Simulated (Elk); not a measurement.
**Turning relativity up and down in InTe**

```
In Te
1.0
     3.61000    0.00000    0.00000
     0.00000    3.61000    0.00000
     0.00000    0.00000    3.61000
In Te
1 1
Direct
  0.00000 0.00000 0.00000
  0.50000 0.50000 0.50000
```

The cell is entry 1537671 of the Crystallography Open Database, unrelaxed.

Computed with Elk 11.2.3 (with local patches); functional PBEsol, with spin–orbit coupling. Settings: a Γ-centred 9×9×9 k mesh, Fermi–Dirac smearing of 0.054 eV, R·Kmax = 7.5, lmax = 8, sphere radii In 2.80, Te 2.80 bohr, no spin polarisation. Methods: all-electron APW+lo with Dirac cores.

Elk adds spin–orbit coupling in a second variation, which leaves splittings of heavy p states low (gaps of thallium halides came out 0.2 eV above those of Dirac's equation). Elk's basis wasn't converged run by run.

The speed of light is multiplied by the factor in the first column at a fixed cell: 100 is the non-relativistic limit, and factors under 1 make relativity stronger than in nature. Core levels are depths below the Fermi level (valence top where gapped).

| c/c0 | Te 4s (eV) | Te 4p splitting (eV) | sphere electrons − Z, Te |
| --- | --- | --- | --- |
| 0.9 | 162.6 | 12.33 | ? |
| 1 | ? | 9.74 | -1.416 |
| 1.15 | 156.2 | 7.18 | ? |
| 2 | 149.9 | 2.25 | -1.456 |
| 100 | 147.1 | 0.00 | -1.470 |

(1) Give the missing entry: row "0.9", column "sphere electrons − Z, Te".

(2) Give the missing entry: row "1.15", column "sphere electrons − Z, Te".

(3) Give the missing entry: row "1", column "Te 4s (eV)".

(4) How does the Te 4p splitting scale with c?

## Answers

(1) -1.403.

(2) -1.429.

(3) 159.4.

(4) From c/c0 = 0.9 to 2 it falls from 12.33 to 2.25 eV, a power of c^-2.13. First-order theory gives c^−2; the excess comes from higher orders in (Z/c)², which pull the p1/2 state in.

Cost: 5 timed runs behind this (inputs of 2 atoms) took 85 s to 1.7 min of wall time each (median 94 s), on one thread of Arm Neoverse N1. Launch command: `OMP_NUM_THREADS=1 elk`. The hosts were shared with other jobs.
